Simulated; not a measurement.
## Computed properties of TiAl₂

```
CELL_PARAMETERS angstrom
1.95547 -6.03777 0.00000
1.95547 6.03777 0.00000
0.00000 0.00000 3.98894
ATOMIC_POSITIONS crystal
Ti 0.84334 0.15666 0.00000
Ti 0.15666 0.84334 0.00000
Al 0.50000 0.50000 0.00000
Al 0.00000 0.00000 0.50000
Al 0.67235 0.32765 0.50000
Al 0.32765 0.67235 0.50000
```

Atoms are numbered in the order listed.

The cell is the one relaxed in the Materials Project (mp-11809), not relaxed further here; entries there can be hypothetical.

Methods: DFT, r2SCAN, all-electron LAPW, scalar-relativistic; DFT, r2SCAN, PAW with the program's default frozen-core files, scalar-relativistic.

For LAPW: a Γ-centred 8×8×7 k mesh, Fermi–Dirac smearing of 0.05 eV, basis error target 0.5 meV/atom, no spin polarisation. PAW takes a cutoff of 500 eV at this cell (files made with PBE, cores remade for this functional). The runs share mesh, smearing and spin set-up. Values come from LAPW unless marked.

```yaml
Pressure_at_this_cell: 0.13 GPa
Band_gap: "none: bands cross the Fermi level, a metal"
Stress_xx_yy_zz_compression_positive: 0.23, -0.07, 0.23 GPa
Largest_force: 0.00069 Ha/bohr on Ti1
Density_of_states_at_the_Fermi_level_0.2_eV_bin: 1.81 states/eV per cell
Löwdin_charges_with_0.23_e_of_the_cell_spilling_out_of_the_atomic_basis_so_their_sizes_and_signs_hang_on_that_basis: Ti1 0.56, Al3 -0.16, Al4 -0.19, Al5 -0.27 e
Bader_charges_from_the_PAW_run: Ti1 +0.86, Al3 -0.38, Al4 -0.47, Al5 -0.43 e
Volume_per_atom: 15.70 Å³
```

Cost: of two timed runs behind this (inputs of 6 atoms), the shorter took 89 s of wall time and the longer 2.6 min, on 2 threads of Arm Neoverse N1. Launch command: `dft run input.yaml --threads 2 --pin off --max-ram 6144MiB --backend cpu --events-out ev --progress --plain --runs-dir out`. The hosts were shared, so the times are rough. The program was a development build.
